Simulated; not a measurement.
**Li₃BN₂: field gradients at two levels of theory**

Cell: a computed structure from the Materials Project (it need not be an observed phase), ions relaxed with PBE at fixed cell.

Space group I4_1/amd:1 (No. 141); a = 6.6323, c = 10.3694 Å.

```
site  Wyckoff  site symmetry       x       y       z
 Li1       8e           2mm.  0.0000  0.0000  0.6255
 Li5      16g            ..2  0.2756  0.2756  0.5000
   B       8e           2mm.  0.0000  0.0000  0.8530
   N      16h            .m.  0.5000  0.7033  0.3484
```

One atom of each set is listed; the run and its k-mesh use a cell of 24 atoms with edges of 6.99, 6.99, 6.99 Å.

First run. Computed with an electronic-structure code: DFT, PBE, plane waves and PAW, scalar-relativistic, 420 eV cutoff, Γ-centred 6×6×6 k-points, Fermi–Dirac smearing 0.02 eV.

| site | V_zz (10²¹ V/m²) | η |
| --- | --- | --- |
| Li1 | -0.49 | 0.07 |
| Li5 | -0.048 | 0.46 |
| B | -3.33 | 0.02 |
| N | 1.01 | 0.05 |

Second run. The same atoms and settings, except that the functional is r2SCAN and the cutoff is 500 eV.

(1) Given the first result, estimate the second.

Answers

(1) 

```csv
site,V_zz,η,change of V_zz
Li1,-0.50,0.06,-0.01
Li5,-0.052,0.50,0.00
B,-3.50,0.01,-0.17
N,0.98,0.15,-0.03
```

The largest change of V_zz is on B, from -3.33 to -3.50. In per cent, |V_zz| changes by +5 on B, -3 on N (all sites that start above 0.5).

With these PAW files V_zz is typically within 2 to 3 % of all-electron values, but misses above 10 % occur on Li.
For the second run: The largest force is 0.4 eV/Å, so the atoms aren't at the calculated equilibrium and relaxing them would move these values.

Of two timed runs behind this (inputs of 24 atoms), the shorter needed 65 s of wall time and the longer 72 s, on one thread of Arm Neoverse V2. Launch command: `dft run input.yaml --threads 1 --pin off --max-ram 2560MiB --backend cpu --events-out ev --progress --plain --runs-dir out`. The hosts were shared, and the program was a development build.
